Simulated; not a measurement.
The system is TiRu.

```
Ru Ti
1.0
     3.06700    0.00000    0.00000
     0.00000    3.06700    0.00000
     0.00000    0.00000    3.06700
Ru Ti
1 1
Direct
  0.00000 0.00000 0.00000
  0.50000 0.50000 0.50000
```

| Quantity | Value |
| --- | --- |
| Program | unnamed code |
| Task | relaxation of cell and atoms |
| Functional | HSEsol |
| Potentials or basis | built-in PAW |
| Cutoff | 420 eV (not typed: the program's choice for these potentials) |
| k mesh | 5 × 5 × 5 |
| Occupations | fermi-dirac, width 0.05 eV |
| Spin | no spin polarisation |

At the start: volume 14.42 Å³/atom.

Problem. How do energy, volume and symmetry change on relaxing?

Solution. It ends after 5 steps and the volume is 13.92 Å³/atom (-3.5 %); space group Pm-3m (No. 221, to 0.05 Å).

Step by step:
```csv
step,energy change (eV),largest force (eV/Å),volume (Å³)
1,0.0000,0.0000,28.85
2,-0.0065,0.0000,27.01
3,-0.0266,0.0000,27.92
4,-0.0268,0.0000,27.83
5,-0.0264,0.0000,27.83
```

Final structure:
```xyz
2
Lattice="3.0306 0.0000 0.0000 0.0000 3.0306 0.0000 0.0000 0.0000 3.0306" Properties=species:S:1:pos:R:3 pbc="T T T"
Ru    0.0000    0.0000    0.0000
Ti    1.5153    1.5153    1.5153
```

Caveat: the k mesh is coarse (spacing up to 0.41 Å⁻¹), so the values aren't converged, least of all with exact exchange; the plane-wave basis is chosen anew once the cell has moved, so the energies of steps on either side of that aren't comparable; the PAW data sets come from PBE, with cores solved anew for the run's functional, which leaves a small shift of forces and pressure.

Run time: the HSEsol cell relaxation behind this (2 atoms in its input) needed 33 s (wall time) on one NVIDIA H100 GPU, with 2 threads of AMD EPYC 7R13 (Zen 3). The host was shared with other jobs. The program was a development build.
